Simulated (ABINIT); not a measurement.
Wanted: the native input for an ABINIT 10.8.3 (patched build) run.

| Property | Result |
| --- | --- |
| Task | single point |
| Functional | PW91 |
| Potentials or basis | JTH PAW PBE v2.0 |
| Cutoff | 626 eV |
| k mesh | 10 × 10 × 7 |
| Occupations | fermi-dirac, width 0.05 eV |
| Spin | no spin polarisation |
| Fine-grid cutoff | 1224.51 eV |

The system is TaRu.

```
CELL_PARAMETERS angstrom
1.65412 -2.34161 0.00000
1.65412 2.34161 0.00000
0.00000 0.00000 4.16242
ATOMIC_POSITIONS crystal
Ta 0.50000 0.50000 0.50000
Ru 0.00000 0.00000 0.00000
```

The cell comes from a database or a generator and needn't be the stable form of this composition.

One way to write it, as run:

run.abi

```
# Pseudopotentials
pp_dirpath "./"
pseudos "Ta.GGA_PBE-JTH.xml, Ru.GGA_PBE-JTH.xml"

# Structure
acell 2.8669271063 2.8669271063 4.162423 Angstrom
rprim
     0.5769668843    -0.8167675400     0.0000000000
     0.5769668843     0.8167675400     0.0000000000
     0.0000000000     0.0000000000     1.0000000000
ntypat 2
znucl 73 44
natom 2
typat 1 2
xred
     0.5000000000     0.5000000000     0.5000000000
     0.0000000000     0.0000000000     0.0000000000
chkprim 0
chksymtnons 0
tolsym 1.0e-6

# Plane-wave basis
ecut 625.861884 eV
pawecutdg 45.0
pawxcdev 0

# k points
kptopt 1
ngkpt 10 10 7
nshiftk 1
shiftk 0.0 0.0 0.0

# Exchange and correlation
ixc -109134

# Bands and occupations
nband 19
occopt 3
tsmear 0.05 eV

# SCF cycle
nstep 100
tolvrs 1.0e-9

# Output
iomode 3
prtwf 0
prtden 0
prteig 0
prtebands 0
```

Potentials or basis: JTH PAW PBE v2.0.

Run with:

```console
$ abinit run.abi > log 2>&1
```

Results of the run:

```
Pressure                                              : -0.8 GPa
Band gap on the k mesh                                : none (metal or under the smearing width)
Valence electrons inside the program's atomic spheres : Ta 10.63; Ru 13.73
```

Caveat: the PAW data sets were made with another functional, which shifts forces and pressure a little.

Run time: 110 s on 1 thread of Arm Neoverse V1 (shared host), peak memory 0.17 GiB.
